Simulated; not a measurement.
The system is LaN.

```
CELL_PARAMETERS angstrom
4.45848 0.00000 0.00000
0.00000 4.45848 0.00000
0.00000 0.00000 3.75611
ATOMIC_POSITIONS crystal
La 0.00000 0.50000 0.73851
La 0.50000 0.00000 0.26149
N 0.00000 0.00000 0.00000
N 0.50000 0.50000 0.00000
```

The cell comes from a database or a generator and needn't be the stable form of this composition.

Base run:

```yaml
Program: an electronic-structure code
Functional: HSE06
Potentials_or_basis: built-in PAW
Cutoff: "420 eV (not typed: the program's choice for these potentials)"
k_mesh: 4 × 4 × 6
Occupations: fermi-dirac, width 0.05 eV
Spin: no spin polarisation
```

Its results: band gap on the k mesh 2.44 eV, indirect (least direct gap 2.78 eV); pressure -2.0 GPa; largest force 0.206 eV/Å.

Q: The run is repeated on the same cell with these changes: functional from HSE06 to PBE0. What comes out?

A: Band gap on the k mesh 3.14 eV, indirect (least direct gap 3.48 eV); pressure -1.9 GPa; largest force 0.186 eV/Å.

Caveats: the magnetic or orbital state may not be the lowest; spin-orbit coupling is left out, which moves the levels of the heavy elements; the PAW data sets come from PBE, with cores solved anew for the run's functional, which leaves a small shift of forces and pressure; the thresholds are loose for stress.

Wall-clock times with 4 atoms in the input: PBE0 band structure, 59 s; HSE06 band structure, 81 s. They ran on one NVIDIA H100 GPU, with 2 threads of AMD EPYC 7R13 (Zen 3). Each time covers all that its run computed. The hosts were shared, so the times are rough. The program was a development build.
